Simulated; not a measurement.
# CaHCl: the effect of functional

The system is CaHCl.

```
Ca Cl H
1.0
     3.85100    0.00000    0.00000
     0.00000    3.85100    0.00000
     0.00000    0.00000    6.86100
Ca Cl H
2 2 2
Direct
  0.50000 0.00000 0.85400
  0.00000 0.50000 0.14600
  0.50000 0.00000 0.30500
  0.00000 0.50000 0.69500
  0.50000 0.50000 0.00000
  0.00000 0.00000 0.00000
```

Alike in all runs:

```yaml
Program: an electronic-structure code
Task: band structure
Potentials_or_basis: all-electron LAPW, scalar-relativistic
Basis_error_allowed: 0.002 eV/atom
k_mesh: 7 × 7 × 4
Occupations: fermi-dirac, width 0.05 eV
Spin: no spin polarisation
```

One run gave: gap on the mesh 4.07 eV; pressure -0.7 GPa; largest force 1.06 eV/Å. Which functional did it use?
A. r2SCAN
B. PBEsol
C. LDA

C.

| functional | cutoff | gap on the mesh (eV) | pressure (GPa) | largest force (eV/Å) |
| --- | --- | --- | --- | --- |
| PBEsol | 185 eV | 4.19 | 1.6 | 1.11 |
| LDA | 184 eV | 4.07 | -0.7 | 1.06 |
| r2SCAN | 186 eV | 4.87 | 3.2 | 1.21 |

Caveats: forces of over 1 eV/Å show positions far from the minimum, so gaps and moduli don't describe the material at rest.

A k mesh can miss the band edges.

Not every run made on this cell is shown here.

Wall-clock times with 6 atoms in the input: LDA band structure, 13 s; PBEsol band structure, 14 s; r2SCAN band structure, 16 s. They ran on 4 threads of Intel Xeon at 2.5 GHz (Skylake/Cascade Lake). Each time covers all that its run computed. The hosts were shared, and the program was a development build.
